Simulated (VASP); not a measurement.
ScF3:

```
Sc F
1.0
     4.01245    0.00000    0.00000
     0.00000    4.01245    0.00000
     0.00000    0.00000    4.01245
Sc F
1 3
Direct
  0.00000 0.00000 0.00000
  0.00000 0.00000 0.50000
  0.00000 0.50000 0.00000
  0.50000 0.00000 0.00000
```

| Item | Value |
| --- | --- |
| Program | VASP 6.6.1 |
| Task | relaxation of cell and atoms |
| Functional | revPBE |
| Dispersion | D3(BJ) |
| Potentials or basis | VASP PAW PBE potentials, release 64 (Sc_sv, F) |
| Cutoff | 600 eV |
| k mesh | 7 × 7 × 7 |
| Occupations | fermi-dirac, width 0.05 eV |
| Spin | no spin polarisation |

At the start: pressure 4.3 GPa; volume 16.15 Å³/atom.

Where does the relaxation end?

Over 3 steps the energy falls by 9.8 meV/atom and the volume is 16.90 Å³/atom (+4.6 %); space group Pm-3m (No. 221, to 0.05 Å).

The path:
| step | energy change (eV) | largest force (eV/Å) | pressure (GPa) | volume (Å³) |
| --- | --- | --- | --- | --- |
| 1 | 0.0000 | 0.0000 | 4.34 | 64.60 |
| 2 | -0.0336 | 0.0000 | -1.45 | 68.78 |
| 3 | -0.0390 | 0.0000 | 0.00 | 67.59 |

Final structure:
```
CELL_PARAMETERS angstrom
4.07351 0.00000 0.00000
0.00000 4.07351 0.00000
0.00000 0.00000 4.07351
ATOMIC_POSITIONS crystal
Sc 0.00000 0.00000 0.00000
F 0.00000 0.00000 0.50000
F 0.00000 0.50000 0.00000
F 0.50000 0.00000 0.00000
```

Caveat: the PAW data sets were made with another functional, which shifts forces and pressure a little.

Timing: the revPBE+D3(BJ) cell relaxation behind this (4 atoms in its input) took 52 s on one MPI rank of Intel Xeon Platinum 8488C (Sapphire Rapids). The command was `mpirun -np 1 vasp_std > vasp.out`. The host was shared, so the time is rough.
